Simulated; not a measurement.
# Nuclear-site quantities of SnPd3 as the cell is scaled

```yaml
crystal:
  lattice:
    - [3.96700, 0.00000, 0.00000]
    - [0.00000, 3.96700, 0.00000]
    - [0.00000, 0.00000, 3.96700]
  atoms:
    - { symbol: Sn, position: [0.00000, 0.00000, 0.00000] }
    - { symbol: Pd, position: [0.50000, 0.50000, 0.00000] }
    - { symbol: Pd, position: [0.00000, 0.50000, 0.50000] }
    - { symbol: Pd, position: [0.50000, 0.00000, 0.50000] }
```

Atoms are numbered in the order listed.

Conventional cell: a = 3.967 Å, b = 3.967 Å, c = 3.967 Å, α = 90.00°, β = 90.00°, γ = 90.00°. Sn (atom 1) is surrounded by 12 Pd at 2.81 Å. Pd (atom 2) has 4 Sn at 2.81 Å and 8 Pd at 2.81 Å as nearest neighbours.

The cell is COD entry 9004160, as deposited and not checked against the literature; nothing was relaxed.

Spin polarisation is left out, and whether a magnetic state lies lower isn't shown here.

Spin–orbit coupling is left out, though it moves levels of the heavy atoms by tenths of an eV or more.

Theory: DFT, PBEsol, all-electron PAW with datasets made for the crystal, scalar-relativistic.

The runs use a Γ-centred 8×8×8 k mesh, Fermi–Dirac smearing of 0.05 eV, cutoff 260 eV (chosen by the program for this cell), no spin polarisation.

The contact density is the mean electron density over the nuclear volume; its changes set Mössbauer isomer shifts. Changes below are taken from the unscaled cell, where it is 1.23446e+06 e/Å³ at Sn1, 864341 e/Å³ at Pd2.

Volumes at which the program chose other datasets or cutoffs are left out.

| V/V(cell) | P (GPa) | Δρ(0) Sn1 (e/Å³) | Δρ(0) Pd2 (e/Å³) |
| --- | --- | --- | --- |
| 1.0000 | 0.9 | 0.00 | 0.00 |
| 1.0100 | -0.8 | ? | -0.82 |
| 1.0400 | -5.6 | ? | ? |

Problem. Fill in "Δρ(0) Sn1 (e/Å³)" for the row "1.0100".

Solution. 0.89.

Problem. Give the missing entry: row "1.0400", column "Δρ(0) Sn1 (e/Å³)".

Solution. 3.70.

Problem. What belongs in the row "1.0400", column "Δρ(0) Pd2 (e/Å³)"?

Solution. -3.22.

The datasets are made afresh for each cell, so very small changes are uncertain.

Cost: 3 timed runs behind this (inputs of 4 atoms) took 15 to 34 s of wall time each, on one thread of Arm Neoverse V1. Launch command: `dft run input.yaml --threads 1 --pin off --max-ram 4096MiB --backend cpu --events-out ev --progress --plain --runs-dir out`. The hosts were shared with other jobs. The program was a development build.
